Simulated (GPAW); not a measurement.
The system is AlPt3.

```
Pt Al
1.0
     3.88993    0.00000    0.00000
     0.00000    3.88993    0.00000
     0.00000    0.00000    3.88993
Pt Al
3 1
Cartesian
  1.9450 0.0000 1.9450
  1.9450 1.9450 0.0000
  0.0000 1.9450 1.9450
  0.0000 0.0000 0.0000
```

The cell comes from a database or a generator and needn't be the stable form of this composition.

Program: GPAW 26.7.0. Alike in all runs: task single point; level PBE+U; potentials or basis GPAW PAW data sets (gpaw-data 1.2.1), pw; no spin polarisation; cell as given; k mesh 7 × 7 × 7; cutoff (eV) 600; smearing fermi-dirac 0.05 eV.

Problem. Order these runs on this cell by their pressure, lowest first.
A. U Pt d U = 1 eV
B. U Pt d U = 4 eV
C. U Pt d U = 8 eV

Solution. C (-1.8 GPa), B (1.3 GPa), A (4.3 GPa).

Caveats: U without spin polarisation on a metal has little footing; the U is typed as a test and isn't derived for this compound.

Timing: 3 timed runs behind this (PBE+U single point; inputs of 4 atoms) needed 34 to 42 s of wall time each, on one thread of Arm Neoverse V2. The hosts were shared with other jobs, which can slow a run.
